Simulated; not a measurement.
## Property card for ScAu2

Method: DFT PBE, scalar-relativistic, plane waves, PAW.

Plane waves to 420 eV, a k mesh through Γ of 16×16×16 on the computed 3-atom cell and Gaussian smearing (0.10 eV); no spin polarisation.

The structure is relaxed at this level of theory with its symmetry kept. Whether it is the stable form of this composition wasn't checked.

Symmetry: I4/mmm, No. 139, tetragonal system. The conventional cell has a = 3.570 Å, b = 3.570 Å, c = 8.815 Å, α = 90.00°, β = 90.00°, γ = 90.00°. Around Sc (site symmetry 4/mmm) lie 10 Au at 2.90 to 2.97 Å. Around Au (site symmetry 4mm) lie 5 Au at 2.87 to 2.95 Å and 5 Sc at 2.90 to 2.97 Å.

| Property | Result |
| --- | --- |
| Volume per atom | 18.72 Å³ |
| Formation energy from the elements' standard states (uncorrected) | -0.832 eV/atom |
| Kohn–Sham band gap | none (metal) |
| Density of states at the Fermi level | 1.10 states/eV per cell |
| Bulk modulus | 118 GPa |
| Its pressure derivative | 5.1 |
| Bader charges (e) | Sc (1 in the cell) 1.62, Au (2 in the cell) -0.81 |

Spin-orbit coupling is left out, which matters for the bands of heavy elements.

Time and hardware: 11 of the runs behind this needed 5.2 s to 2.1 min of wall time each (median 89 s), on one thread of Intel Xeon Platinum 8375C (Ice Lake), where recorded. Some hosts were shared, and the program was a development build.
